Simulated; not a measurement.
**GdTiSi**

Computed with an electronic-structure code (plane waves, PAW, 420 eV cutoff): PBE+U (U_eff = 6 eV on Gd 4f), scalar-relativistic, collinear spin, 6×6×4 k-mesh, Gaussian smearing of 0.05 eV; PAW files: the program's generated set soft_2.

```cif
data_structure
_symmetry_space_group_name_H-M 'P 1'
_symmetry_Int_Tables_number 1
_cell_length_a 4.0611
_cell_length_b 4.0611
_cell_length_c 7.6410
_cell_angle_alpha 90.000
_cell_angle_beta 90.000
_cell_angle_gamma 90.000
_cell_volume 126.02
loop_
_atom_site_label
_atom_site_type_symbol
_atom_site_fract_x
_atom_site_fract_y
_atom_site_fract_z
_atom_site_occupancy
Gd1 Gd 0.50000 0.00000 0.65071 1
Gd2 Gd 0.00000 0.50000 0.34929 1
Ti1 Ti 0.00000 0.00000 0.00000 1
Ti2 Ti 0.50000 0.50000 0.00000 1
Si1 Si 0.50000 0.00000 0.22862 1
Si2 Si 0.00000 0.50000 0.77138 1
```

The chain of runs began from a cell as deposited in COD, expanded in volume.

Magnetic state: ferromagnetic, site spin moments Gd 7.25; Ti -0.27 μB.

The cell is relaxed to zero pressure at this level.

Path: Γ–X–M–Γ–Z–R–A–Z | X–R | M–A, with Γ = (0.000, 0.000, 0.000), X = (0.000, 0.500, 0.000), M = (0.500, 0.500, 0.000), Z = (0.000, 0.000, 0.500), R = (0.000, 0.500, 0.500), A = (0.500, 0.500, 0.500) in reciprocal vectors of the calculation's cell.

**Question.** Is it a metal or an insulator, and if it has a gap, where are the band edges on this path?

**Answer.** A metal: bands cross the Fermi level.

Bands as a text map, energy in eV from the Fermi level (dashes), each leg drawn with the same width, + spin up, o spin down, # both:
```
  2.86 |##### #         ++o####oo#+  o##       +o  o   #o    #o            
  2.57 |o#####            +#+oo#+#oooooo#o    #o      ##oo    +o           
  2.29 |##o##       +####+#####++++  #+###ooo#  ####### #      +#oo########
  2.00 | + o+#o  o##o  o#oo + ooo#####o#+#++++##    ######       ++        
  1.71 |oo#+oo###+########oooo    +++++#o##++oo######+oo++#####++++########
  1.43 |+ oo++###o       +## +++++    + ###oo#+       +#+ #######oo        
  1.14 |o##o#o       oooo####oo        #o####         #+        o##oooooo  
  0.86 |   ###    ooo  ooo +   o        +##+ #ooooooo###      oo+++      oo
  0.57 |+++#+o####++    + #o+++ oo    # o+    +     #oo   ####++           
  0.29 |  oo ++ooo  +++++#  o  #########+  ##  ++  + + o##ooo#oo###+++++   
  0.00 |##++###++-oo----o+#####+-+ooooooo##--#o--+++####oo+++-----------+++
 -0.29 |+##+ ##oo++ oooo#o++#++#######++#ooooo##o#####+++#ooooooooooooooo##
 -0.57 |##o#oo#++##################+++#oo+++++++####++# #++++++++++########
 -0.86 |###+#+          ++ o#####oooo####++            ##o                 
 -1.14 |     #o            +o    +++++o +oo           o+++                 
 -1.43 |++o   ######o  oo oo ++++     +######ooooooooo+o  #########   ooooo
 -1.71 |#######     +##################+###oo########+####    ooooo########
 -2.00 |  #    ##oooo#+###o #         #   o++++ +++#o#o#  ####+++++++++++++
 -2.29 |  o#  #  ++ +  ++++#o          # o+           #                    
 -2.57 |##++##     +     ## +###o       #+          +#                     
 -2.86 |    +o          ##o     +#o                 #+oo                   
 -3.14 |    ooo  oo######+        +#oooo#o       o##  #+oo         ########
 -3.43 |   o++ooo++       +o        ++##o#o  oo##+ #o# #++ooooo            
 -3.71 |ooo+ ++++          +ooooooo###+ + #oo +     +   ##++++ oooo        
 -4.00 |+++                 +++++++      +++++                +++++        
 -4.29 |                                                                   
 -4.57 |                                                                   
 -4.86 |                                                                   
        Γ      X      M      Γ      Z      R      A      ZX       RM      A
```

No spin–orbit coupling, a notable omission for heavy elements. The run wasn't fully tested for a lower electronic state. Site moments are of spin, integrated over atomic spheres.

Timing: the run behind this (6 atoms in its input, 2 SCF iterations) took 49 s of wall time on 4 threads of Arm Neoverse V1, with a peak memory of 1.8 GiB. The command was `dft run input.yaml --threads 4 --pin off --max-ram 8192MiB --backend cpu --events-out ev --progress --plain --runs-dir out`. The host was shared, and the program was a development build.
